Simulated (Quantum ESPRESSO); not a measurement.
# GaAs (F-43m): phonons against volume, part 3 of 7

Which modes of GaAs drive its thermal expansion?

Experimental results on record:
- volume expansion coefficient 16.2 1e-6/K, heat capacity C_P per formula unit 46.8 J/mol/K and bulk modulus 74.8 GPa near room temperature (given in “High-Throughput Prediction of Finite-Temperature Properties using the Quasi-Harmonic Approximation”, 2016, arXiv:1603.06924)

Quantum ESPRESSO 7.5; DFT LDA, scalar-relativistic, plane waves, PseudoDojo norm-conserving pseudopotentials.

So far. Step 2 (Probe on a coarse mesh): The start is under -2.1 GPa at this level and looks like an insulator or semiconductor on this mesh. Step 3 (Relaxation): After the last step pw.x solved the final cell once more on a basis chosen for it, which moves the energy without moving the atoms.

### Step 4. Self-consistent run

A tight ground state at this cell gives the energy of this member; its pressure is the stress at this cutoff, which can carry an offset from the finite basis.

File scf.in:

```
&CONTROL
  calculation = 'scf'
  prefix      = 'x'
  outdir      = './tmp'
  pseudo_dir  = './pseudo'
  tprnfor     = .true.
  tstress     = .true.
/
&SYSTEM
  ibrav       = 0
  nat         = 2
  ntyp        = 2
  ecutwfc     = 80.0
  occupations = 'smearing'
  smearing    = 'gaussian'
  degauss     = 0.002
/
&ELECTRONS
  conv_thr         = 1.0d-12
  mixing_beta      = 0.7
  electron_maxstep = 100
/
ATOMIC_SPECIES
 Ga     69.7230  Ga.upf
 As     74.9216  As.upf
CELL_PARAMETERS angstrom
     0.000000000    2.799986379    2.799986379
     2.799986379    0.000000000    2.799986379
     2.799986379    2.799986379    0.000000000
ATOMIC_POSITIONS crystal
 Ga     0.000000000   0.000000000   0.000000000
 As     0.250000000   0.250000000   0.250000000
K_POINTS automatic
 12 12 12 0 0 0
```

Command:

```sh
$ OMP_NUM_THREADS=1 mpirun -n 8 pw.x -nk 8 -in scf.in > scf.out
```

Output:

```text
[banner, memory and clock lines left out]
Program PWSCF v.7.5

     Message from routine setup:
     using ibrav=0 with symmetry is DISCOURAGED, use correct ibrav instead

     G-vector sticks info

     bravais-lattice index     =            0
     lattice parameter (alat)  =       7.4829  a.u.
     unit-cell volume          =     296.2746 (a.u.)^3
     number of atoms/cell      =            2
     number of atomic types    =            2
     number of electrons       =        28.00
     number of Kohn-Sham states=           18
     kinetic-energy cutoff     =      80.0000  Ry
     charge density cutoff     =     320.0000  Ry
     scf convergence threshold =      1.0E-12
     mixing beta               =       0.7000
     number of iterations used =            8  plain     mixing
     Exchange-correlation= SLA  PW   NOGX NOGC
                           (   1   4   0   0   0   0   0)

     celldm(1)=   7.482897  celldm(2)=   0.000000  celldm(3)=   0.000000
     celldm(4)=   0.000000  celldm(5)=   0.000000  celldm(6)=   0.000000

     crystal axes: (cart. coord. in units of alat)
               a(1) = (   0.000000   0.707107   0.707107 )
               a(2) = (   0.707107   0.000000   0.707107 )
               a(3) = (   0.707107   0.707107   0.000000 )

     reciprocal axes: (cart. coord. in units 2 pi/alat)
               b(1) = ( -0.707107  0.707107  0.707107 )
               b(2) = (  0.707107 -0.707107  0.707107 )
               b(3) = (  0.707107  0.707107 -0.707107 )

     PseudoPot. # 1 for Ga read from file:
     ./pseudo/Ga.upf
     Pseudo is Norm-conserving + core correction, Zval = 13.0
     Using radial grid of 1858 points,  6 beta functions with:
                l(1) =   0
                l(2) =   0
                l(3) =   1
                l(4) =   1
                l(5) =   2
                l(6) =   2

     PseudoPot. # 2 for As read from file:
     ./pseudo/As.upf
     Pseudo is Norm-conserving + core correction, Zval = 15.0
     Using radial grid of 1326 points,  6 beta functions with:
                l(1) =   0
                l(2) =   0
                l(3) =   1
                l(4) =   1
                l(5) =   2
                l(6) =   2

     atomic species   valence    mass     pseudopotential
     Ga               13.00    69.72300     Ga( 1.00)
     As               15.00    74.92160     As( 1.00)

     24 Sym. Ops. (no inversion) found

   Cartesian axes

     site n.     atom                  positions (alat units)
         1        Ga     tau(   1) = (   0.0000000   0.0000000   0.0000000  )
         2        As     tau(   2) = (   0.3535534   0.3535534   0.3535534  )

     number of k points=    72  Gaussian smearing, width (Ry)=  0.0020
                       cart. coord. in units 2pi/alat
        k(    1) = (   0.0000000   0.0000000   0.0000000), wk =   0.0011574
        k(    2) = (   0.0589256   0.0589256  -0.0589256), wk =   0.0092593
        k(    3) = (   0.1178511   0.1178511  -0.1178511), wk =   0.0092593
        k(    4) = (   0.1767767   0.1767767  -0.1767767), wk =   0.0092593
        k(    5) = (   0.2357023   0.2357023  -0.2357023), wk =   0.0092593
        k(    6) = (   0.2946278   0.2946278  -0.2946278), wk =   0.0092593
        k(    7) = (  -0.3535534  -0.3535534   0.3535534), wk =   0.0046296
        k(    8) = (   0.1178511   0.0000000  -0.0000000), wk =   0.0069444
        k(    9) = (   0.1767767   0.0589256  -0.0589256), wk =   0.0277778
        k(   10) = (   0.2357023   0.1178511  -0.1178511), wk =   0.0277778
        k(   11) = (   0.2946278   0.1767767  -0.1767767), wk =   0.0277778
        k(   12) = (   0.3535534   0.2357023  -0.2357023), wk =   0.0277778
        k(   13) = (  -0.2946278  -0.4124790   0.4124790), wk =   0.0277778
        k(   14) = (  -0.2357023  -0.3535534   0.3535534), wk =   0.0277778
        k(   15) = (  -0.1767767  -0.2946278   0.2946278), wk =   0.0277778
        k(   16) = (  -0.1178511  -0.2357023   0.2357023), wk =   0.0277778
[...]
k(   65) = (  -0.2357023  -0.4714045   0.7071068), wk =   0.0277778
        k(   66) = (  -0.1767767  -0.4124790   0.6481812), wk =   0.0555556
        k(   67) = (  -0.1178511  -0.3535534   0.5892557), wk =   0.0277778
        k(   68) = (  -0.1178511  -0.4714045   0.7071068), wk =   0.0277778
        k(   69) = (  -0.0589256  -0.4124790   0.6481812), wk =   0.0555556
        k(   70) = (   0.0000000  -0.3535534   0.5892557), wk =   0.0277778
        k(   71) = (  -0.7071068   0.2357023   0.0000000), wk =   0.0138889
        k(   72) = (  -0.7071068   0.3535534   0.0000000), wk =   0.0069444

     Dense  grid:    28643 G-vectors     FFT dimensions: (  45,  45,  45)

     Initial potential from superposition of free atoms

     starting charge      27.9977, renormalised to      28.0000
     Starting wfcs are   18 randomized atomic wfcs

     per-process dynamical memory:    29.9 Mb

     Self-consistent Calculation

     iteration #  1     ecut=    80.00 Ry     beta= 0.70
     Davidson diagonalization with overlap
     ethr =  1.00E-02,  avg # of iterations =  4.1

     Threshold (ethr) on eigenvalues was too large:
     Diagonalizing with lowered threshold

     Davidson diagonalization with overlap
     ethr =  1.66E-04,  avg # of iterations =  3.9

     total energy              =    -364.71535288 Ry
     estimated scf accuracy    <       0.04753643 Ry

     iteration #  2     ecut=    80.00 Ry     beta= 0.70
     Davidson diagonalization with overlap
     ethr =  1.70E-04,  avg # of iterations =  2.0

     total energy              =    -364.72295782 Ry
     estimated scf accuracy    <       0.00774260 Ry

     iteration #  3     ecut=    80.00 Ry     beta= 0.70
     Davidson diagonalization with overlap
     ethr =  2.77E-05,  avg # of iterations =  2.0

     total energy              =    -364.72483388 Ry
     estimated scf accuracy    <       0.00044902 Ry

     iteration #  4     ecut=    80.00 Ry     beta= 0.70
     Davidson diagonalization with overlap
     ethr =  1.60E-06,  avg # of iterations =  2.9

     total energy              =    -364.72490835 Ry
     estimated scf accuracy    <       0.00000681 Ry

     iteration #  5     ecut=    80.00 Ry     beta= 0.70
     Davidson diagonalization with overlap
     ethr =  2.43E-08,  avg # of iterations =  2.1

     total energy              =    -364.72490956 Ry
     estimated scf accuracy    <       0.00000035 Ry

     iteration #  6     ecut=    80.00 Ry     beta= 0.70
     Davidson diagonalization with overlap
     ethr =  1.26E-09,  avg # of iterations =  2.3

[...]
13.1631  13.5639

          k = 0.1768 0.1768-0.1768 (  3596 PWs)   bands (ev):

   -26.4702 -26.4698 -26.4698 -26.4585 -26.4585  -6.1114  -6.0506  -6.0506
    -5.9768  -5.9768  -3.3787   4.6365   8.1867   8.1867  10.2924  13.4864
    13.4864  14.8523

          k = 0.2357 0.2357-0.2357 (  3585 PWs)   bands (ev):

   -26.4701 -26.4696 -26.4696 -26.4584 -26.4584  -6.1324  -6.0456  -6.0456
    -5.9755  -5.9755  -2.9036   3.3574   7.9298   7.9298  10.0471  13.5805
    13.5805  16.1276

          k = 0.2946 0.2946-0.2946 (  3597 PWs)   bands (ev):

   -26.4701 -26.4694 -26.4694 -26.4584 -26.4584  -6.1468  -6.0427  -6.0427
    -5.9738  -5.9738  -2.4550   2.4153   7.7645   7.7645   9.8813  13.5407
    13.5407  16.5369

          k =-0.3536-0.3536 0.3536 (  3600 PWs)   bands (ev):

   -26.4701 -26.4694 -26.4694 -26.4584 -26.4584  -6.1519  -6.0417  -6.0417
    -5.9730  -5.9730  -2.2530   2.0471   7.7079   7.7079   9.8241  13.5104
    13.5104  16.5159

          k = 0.1179 0.0000-0.0000 (  3603 PWs)   bands (ev):

   -26.4704 -26.4702 -26.4702 -26.4587 -26.4586  -6.0743  -6.0595  -6.0595
    -5.9784  -5.9761  -3.9854   7.5959   8.5439   8.5439  10.6571  12.2163
    13.0846  13.0846

          k = 0.1768 0.0589-0.0589 (  3598 PWs)   bands (ev):

[...]
13.5786  13.7024

          k = 0.2357 0.1179-0.1179 (  3591 PWs)   bands (ev):

[...]
13.9833  14.4714

          k = 0.2946 0.1768-0.1768 (  3584 PWs)   bands (ev):

[...]
14.0988  15.2798

          k = 0.3536 0.2357-0.2357 (  3580 PWs)   bands (ev):

[...]
13.9889  16.2463

          k =-0.2946-0.4125 0.4125 (  3585 PWs)   bands (ev):

[...]
13.8293  16.7973

          k =-0.2357-0.3536 0.3536 (  3581 PWs)   bands (ev):

[...]
13.7120  16.8062

          k =-0.1768-0.2946 0.2946 (  3593 PWs)   bands (ev):

[...]
13.6242  16.1690

          k =-0.1179-0.2357 0.2357 (  3595 PWs)   bands (ev):

[...]
13.6076  15.0928

          k =-0.0589-0.1768 0.1768 (  3593 PWs)   bands (ev):

[...]
k =-0.0000-0.1179 0.1179 (  3591 PWs)   bands (ev):

[...]
k = 0.2357 0.0000-0.0000 (  3603 PWs)   bands (ev):

[...]
k = 0.2946 0.0589-0.0589 (  3585 PWs)   bands (ev):

[...]
k = 0.3536 0.1179-0.1179 (  3570 PWs)   bands (ev):

[...]
k = 0.4125 0.1768-0.1768 (  3572 PWs)   bands (ev):

[...]
k =-0.2357-0.4714 0.4714 (  3576 PWs)   bands (ev):

[...]
k =-0.1768-0.4125 0.4125 (  3591 PWs)   bands (ev):

[...]
k =-0.1179-0.3536 0.3536 (  3574 PWs)   bands (ev):

[...]
k =-0.0589-0.2946 0.2946 (  3583 PWs)   bands (ev):

[...]
k = 0.0000-0.2357 0.2357 (  3591 PWs)   bands (ev):

[...]
k = 0.3536 0.0000 0.0000 (  3591 PWs)   bands (ev):

[...]
k = 0.4125 0.0589-0.0589 (  3572 PWs)   bands (ev):

[...]
k = 0.4714 0.1179-0.1179 (  3570 PWs)   bands (ev):

[...]
k =-0.1768-0.5303 0.5303 (  3578 PWs)   bands (ev):

[...]
k =-0.1179-0.4714 0.4714 (  3592 PWs)   bands (ev):

[...]
k =-0.0589-0.4125 0.4125 (  3578 PWs)   bands (ev):

[...]
k = 0.0000-0.3536 0.3536 (  3583 PWs)   bands (ev):

[...]
k = 0.4714 0.0000-0.0000 (  3567 PWs)   bands (ev):

[...]
k = 0.5303 0.0589-0.0589 (  3568 PWs)   bands (ev):

[...]
k =-0.1179-0.5893 0.5893 (  3578 PWs)   bands (ev):

[...]
k =-0.0589-0.5303 0.5303 (  3569 PWs)   bands (ev):

[...]
k = 0.5893 0.0000-0.0000 (  3591 PWs)   bands (ev):

[...]
k = 0.0000-0.5893 0.5893 (  3568 PWs)   bands (ev):

[...]
k =-0.7071 0.0000 0.0000 (  3572 PWs)   bands (ev):

[...]
k = 0.2357 0.1179 0.0000 (  3598 PWs)   bands (ev):

[...]
k = 0.2946 0.1768-0.0589 (  3590 PWs)   bands (ev):

[...]
k = 0.3536 0.2357-0.1179 (  3575 PWs)   bands (ev):

[...]
k = 0.3536 0.1179 0.0000 (  3577 PWs)   bands (ev):

[...]
k = 0.4125 0.1768-0.0589 (  3577 PWs)   bands (ev):

[...]
k = 0.0000-0.2357 0.3536 (  3573 PWs)   bands (ev):

[...]
k = 0.4714 0.1179-0.0000 (  3568 PWs)   bands (ev):

[...]
k =-0.1179-0.5893 0.7071 (  3565 PWs)   bands (ev):

[...]
k =-0.0589-0.5303 0.6482 (  3572 PWs)   bands (ev):

[...]
k =-0.0000-0.4714 0.5893 (  3570 PWs)   bands (ev):

[...]
k =-0.7071 0.1179-0.0000 (  3568 PWs)   bands (ev):

[...]
k =-0.2357-0.4714 0.7071 (  3571 PWs)   bands (ev):

[...]
13.9273  16.7936

          k =-0.1768-0.4125 0.6482 (  3575 PWs)   bands (ev):

[...]
14.1827  17.0378

          k =-0.1179-0.3536 0.5893 (  3578 PWs)   bands (ev):

[...]
15.1281  16.3015

          k =-0.1179-0.4714 0.7071 (  3579 PWs)   bands (ev):

[...]
14.8264  17.5139

          k =-0.0589-0.4125 0.6482 (  3581 PWs)   bands (ev):

   -26.4702 -26.4694 -26.4684 -26.4588 -26.4579  -6.1710  -6.0283  -6.0159
    -5.9897  -5.9724  -1.4985   2.1293   5.0580   5.8204  12.4250  13.6139
    14.5913  15.9954

          k = 0.0000-0.3536 0.5893 (  3578 PWs)   bands (ev):

   -26.4700 -26.4696 -26.4684 -26.4587 -26.4580  -6.1685  -6.0306  -6.0175
    -5.9876  -5.9737  -1.5693   2.2083   4.9425   6.0309  12.6551  13.9681
    14.2347  15.8818

          k =-0.7071 0.2357 0.0000 (  3594 PWs)   bands (ev):

   -26.4706 -26.4690 -26.4683 -26.4589 -26.4578  -6.1754  -6.0234  -6.0141
    -5.9935  -5.9699  -1.4341   2.0281   5.4063   5.5474  12.0815  12.3150
    16.0331  16.3290

          k =-0.7071 0.3536 0.0000 (  3552 PWs)   bands (ev):

   -26.4700 -26.4696 -26.4682 -26.4587 -26.4579  -6.1716  -6.0286  -6.0148
    -5.9890  -5.9733  -1.4177   2.0823   5.2061   5.3967  13.5570  13.5669
    14.2963  14.8730

     the Fermi energy is     9.1595 ev

!    total energy              =    -364.72490964 Ry
     estimated scf accuracy    <          3.5E-13 Ry
     smearing contrib. (-TS)   =      -0.00000000 Ry
     internal energy E=F+TS    =    -364.72490964 Ry

     The total energy is F=E-TS. E is the sum of the following terms:
     one-electron contribution =    -190.03515795 Ry
     hartree contribution      =     113.51407365 Ry
     xc contribution           =     -87.94795540 Ry
     ewald contribution        =    -200.25586995 Ry

     convergence has been achieved in  10 iterations

     Forces acting on atoms (cartesian axes, Ry/au):

     atom    1 type  1   force =     0.00000000    0.00000000   -0.00000000
     atom    2 type  2   force =     0.00000000    0.00000000    0.00000000

     Total force =     0.000000     Total SCF correction =     0.000000

     Computing stress (Cartesian axis) and pressure

          total   stress  (Ry/bohr**3)                   (kbar)     P=       -0.95
  -0.00000643  -0.00000000  -0.00000000           -0.95       -0.00       -0.00
  -0.00000000  -0.00000643  -0.00000000           -0.00       -0.95       -0.00
  -0.00000000  -0.00000000  -0.00000643           -0.00       -0.00       -0.95

     XML data file, charge density, pseudopotentials, collected wavefunctions
```

Run time: 13 s. Hardware: 8 MPI ranks of Arm Neoverse V1, shared host; 1.8 min of CPU time.

On a basis chosen for the relaxed cell the pressure is -0.095 GPa, small enough for phonons.

(Continued in part 4 of 7.)

[Logs are printed without paths, hosts, clocks, repeated set-up lines and the standing remarks that a program may print on its own settings, such as how far it seeks lower states.]

[Hosts, paths, dates, database ids (printed as entryN), source tags and the programs' standing remarks are cut or masked in the printed files.]

[A step with changed settings may run another functional than the one named; its input shows which.]

[Of the runs on displaced cells, only some may be shown.]
